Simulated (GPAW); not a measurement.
The system is MnO.

```
CELL_PARAMETERS angstrom
0.00000 2.22200 2.22200
2.22200 0.00000 2.22200
2.22200 2.22200 0.00000
ATOMIC_POSITIONS crystal
Mn 0.00000 0.00000 0.00000
O 0.50000 0.50000 0.50000
```

Program: GPAW 26.7.0. Alike in all runs: task single point; cell as given; k mesh 7 × 7 × 7; cutoff (eV) 800; smearing gaussian 0.05 eV.

Task: Order these runs on this cell by their pressure, lowest first.
A. level LDA+U; potentials or basis the program's PAW data sets (release 1.2.1) made for this functional, pw; spin collinear, ferromagnetic start; U Mn d U = 5 eV; fixed moment (μB) 1.0
B. level r2SCAN+U; potentials or basis GPAW PAW data sets (gpaw-data 1.2.1), pw; spin collinear, zero start; U Mn d U = 5 eV
C. level r2SCAN+U; potentials or basis GPAW PAW data sets (gpaw-data 1.2.1), pw; spin collinear, ferromagnetic start; U Mn d U = 6 eV
D. level LDA+U; potentials or basis the program's PAW data sets (release 1.2.1) made for this functional, pw; spin collinear, zero start; U Mn d U = 7 eV

Result: A (-38.3 GPa), D (-34.2 GPa), B (-25.9 GPa), C (8.1 GPa).

Caveats: the PAW data sets were made with another functional, which shifts forces and pressure a little (some runs); a cell with one magnetic atom can't hold antiferromagnetic order, which such compounds often take (some runs); the run has no moments, though such compounds are often magnetic (some runs); a magnetic state may lie lower (some runs); the pressure on the cell as given is tens of GPa (some runs); the total moment is fixed, so each spin has its own Fermi level (some runs).

Wall-clock times with 2 atoms in the input: LDA+U single point (2 runs), 22 to 23 s each; r2SCAN+U single point (2 runs), 72 to 94 s each. They ran on one thread of Intel Xeon Platinum 8375C (Ice Lake). This isn't a like-for-like benchmark. The hosts were shared, so the times are rough.
